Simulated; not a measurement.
Space group Pa-3 (No. 205). a = 5.940 Å, b = 5.940 Å, c = 5.940 Å, α = 90.00°, β = 90.00°, γ = 90.00°
```json
{"atom": "Ni", "site": "4a", "symmetry": ".-3.", "x": "0.0000", "y": "0.0000", "z": "0.0000"}
{"atom": "Se", "site": "8c", "symmetry": ".3.", "x": "0.3767", "y": "0.3767", "z": "0.3767"}
```

Equation of state of this NiSe$_{2}$ structure (not necessarily the ground state), with shape and atoms relaxed at each volume where symmetry leaves them free. It has no gap at any of these volumes. Method: DFT PBE, scalar-relativistic, plane waves, PAW.

Cutoff 420 eV; k points 6×6×6 on the computed 12-atom cell (Γ-centred); Gaussian smearing, width 0.10 eV; no spin polarisation.

```csv
V (Å³/atom),E − E(largest V) (meV/atom),P (GPa)
15.371,52.78,15.89
15.895,9.62,10.74
16.419,-18.15,6.48
16.943,-33.33,2.96
17.467,-37.96,0.01
17.991,-33.92,-2.33
18.515,-23.34,-4.18
19.214,0.00,-6.41
```

Task: Fit a third-order Birch–Murnaghan equation to E(V).

Result: V0 = 17.48 Å³/atom, B0 = 87 GPa, B0' = 5.6.

Spin polarisation was left out, and a magnetic state may lie lower.

Cost: 8 runs of about 20 core-minutes in all, on Arm Neoverse V1 (shared hosts).